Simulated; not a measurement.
Cu: the effect of functional

Cu:

```
Cu
1.0
     2.49985    0.00000    0.00000
    -1.24992    2.16493    0.00000
     0.00000    0.00000    4.05699
Cu
2
Direct
  0.66667 0.33333 0.75000
  0.33333 0.66667 0.25000
```

This isn't the form of Cu at room conditions, which is fcc.

The cell isn't the ideal one: volume scaled by 0.96.

Alike in all runs:

- Program: an electronic-structure code
- Task: single point
- Potentials or basis: all-electron LAPW, scalar-relativistic
- Basis error allowed: 0.001 eV/atom
- k mesh: 12 × 12 × 7
- Occupations: fermi-dirac, width 0.05 eV
- Spin: no spin polarisation

Question: One run gave: pressure -1.2 GPa. Which functional did it use?
A. r2SCAN
B. PBEsol
C. LDA

Answer: C.

```csv
functional,cutoff,pressure (GPa)
LDA,314 eV (chosen from the basis error),-1.2
PBEsol,313 eV (chosen from the basis error),5.8
r2SCAN,313 eV (chosen from the basis error),7.6
```

Wall time of the runs with 2 atoms in the input: PBEsol single point, 11 s; LDA single point, 11 s; r2SCAN single point, 13 s. They ran on one thread of AMD EPYC 7R43 (Zen 3). This isn't a like-for-like benchmark. The hosts were shared, so the times are rough. The program was a development build.
